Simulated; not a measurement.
CuF2:

```xyz
3
Lattice="3.7470 0.0000 0.0000 0.0000 3.7470 0.0000 0.0000 0.0000 3.6073" Properties=species:S:1:pos:R:3 pbc="T T T"
Cu    0.0000    0.0000    0.0000
F     0.0000    1.8735    0.0000
F     1.8735    0.0000    0.0000
```

The cell comes from a database or a generator and needn't be the stable form of this composition.

Base run:

| Item | Value |
| --- | --- |
| Program | unnamed code |
| Functional | PBEsol |
| Potentials or basis | all-electron LAPW, scalar-relativistic |
| Cutoff | 456 eV (chosen from the basis error) |
| Basis error allowed | 0.002 eV/atom |
| k mesh | 7 × 7 × 7 |
| Occupations | fermi-dirac, width 0.05 eV |
| Spin | no spin polarisation |
| Hubbard terms | Cu d U = 8 eV |

Its results: band gap on the k mesh none (metal or under the smearing width); pressure -1.5 GPa.

Question: The run is repeated on the same cell with these changes: hubbard terms from Cu d U = 8 eV to Cu d U = 4 eV. What comes out?

Answer: Band gap on the k mesh none (metal or under the smearing width); pressure -2.3 GPa.

Caveats: U is the effective U less J, on atomic orbitals that reach past the spheres; an odd number of electrons without spin polarisation forces a metal; a magnetic or distorted state may lie lower; the run has no spin polarisation; U without spin polarisation on a metal has little footing.

Timing: two timed runs behind this (inputs of 3 atoms) took 13 s of wall time each, on 2 threads of Arm Neoverse V2. Launch command: `dft run input.yaml --threads 2 --pin off --max-ram 8192MiB --backend cpu --events-out ev --progress --plain --runs-dir out`. The hosts were shared with other jobs. The program was a development build.
